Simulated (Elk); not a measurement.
**SrO (Fm-3m): band masses on short lines**

Level of theory: TB-mBJ, all-electron APW+lo in Elk 11.2.3 with local patches, scalar-relativistic.

The folder already holds the converged ground state and the states on this k mesh.

The species files are Elk's own with the sphere radii set to Sr 2.6, O 1.8 bohr, and with local orbitals added for empty shells (Sr d). The input shows the first of 8 lines; each takes a call.

Command line:

```sh
OMP_NUM_THREADS=1 elk
```

elk.in:

```
tasks
  20

xctype
  100 208 12

rgkmax
  7.5

gmaxvr
  14.0

lmaxapw
  9

lmaxo
  7

lmaxi
  2

nrmtscf
  1.5

lradstp
  4

nempty
  6

epspot
  0.6

epsengy
  1e-07

maxscl
  120

swidth
  0.001

mixtype
  1

beta0
  0.15

c_tb09
  1.5

sppath
  './'

avec
  0.00000000000 4.84960415363 4.84960415363
  4.84960415363 0.00000000000 4.84960415363
  4.84960415363 4.84960415363 0.00000000000

atoms
  2
  'Sr.in'
  1
  0.500000000000 0.500000000000 0.500000000000   0.000 0.000 0.000
  'O.in'
  1
  0.000000000000 0.000000000000 0.000000000000   0.000 0.000 0.000

ngridk
  10 10 10

plot1d
  2 9
  0.5000000000 0.4836624268 -0.0163375732
  0.5000000000 0.5163375732 0.0163375732
```

Output (shortened where marked):

```
| Elk code version 11.2.3 started |

| Current task : 20 |

Info(findsymcrys): atomic basis shift (lattice) :
  0.5000000000      0.5000000000      0.5000000000
See GEOMETRY.OUT for new atomic positions

Info(bandstr):
 Band structure plot written to BAND.OUT

 Fermi energy is at zero in plot

 Vertex location lines written to BANDLINES.OUT

| Elk code stopped |
```

The tasks finished; they iterate nothing.

Masses along directions:

Band masses of an insulating crystal from even polynomial fits to Kohn-Sham levels on short lines through the extrema on the k mesh (which needn't be the exact edges), negative for holes, branches counted from there; Cartesian axes as in the input.

```
Band gap : 5.184 eV
```

| side | k a (r.l.u.) | k b (r.l.u.) | k c (r.l.u.) | direction | number | level from edge (eV) | band mass (mₑ) |
| --- | --- | --- | --- | --- | --- | --- | --- |
| conduction | 0.5 | 0.5 | 0 | 100 | 1 | 0 | 0.482 |
| conduction | 0.5 | 0.5 | 0 | 001 | 1 | 0 | 1.41 |
| conduction | 0.5 | 0.5 | 0 | 110 | 1 | 0 | 0.482 |
| conduction | 0.5 | 0.5 | 0 | 111 | 1 | 0 | 0.617 |
| valence | 0 | 0 | 0 | 100 | 3 | 0 | -0.451 |
| valence | 0 | 0 | 0 | 100 | 2 | 0 | -6.19 |
| valence | 0 | 0 | 0 | 100 | 1 | 0 | -6.19 |
| valence | 0 | 0 | 0 | 110 | 3 | 0 | -0.696 |
| valence | 0 | 0 | 0 | 110 | 2 | 0 | -1.06 |
| valence | 0 | 0 | 0 | 110 | 1 | 0 | -6.19 |
| valence | 0 | 0 | 0 | 111 | 3 | 0 | -0.85 |
| valence | 0 | 0 | 0 | 111 | 2 | 0 | -1.47 |
| valence | 0 | 0 | 0 | 111 | 1 | 0 | -1.47 |

Caveats: no spin-orbit coupling on heavy atoms; without spin-orbit coupling, bands that meet at the valence top are not the light and heavy holes of experiment; the listed cell is idealised, measured hot or off later refinements; this read-out of Elk was held against a second program or published values on a few crystals only; TB-mBJ tends to narrow bands, so its masses often come out heavy; TB-mBJ has no energy functional, levels alone carry meaning.

Cost: 8.7 s on 1 thread of Arm Neoverse N1, on a shared host, peak memory 0.05 GiB.
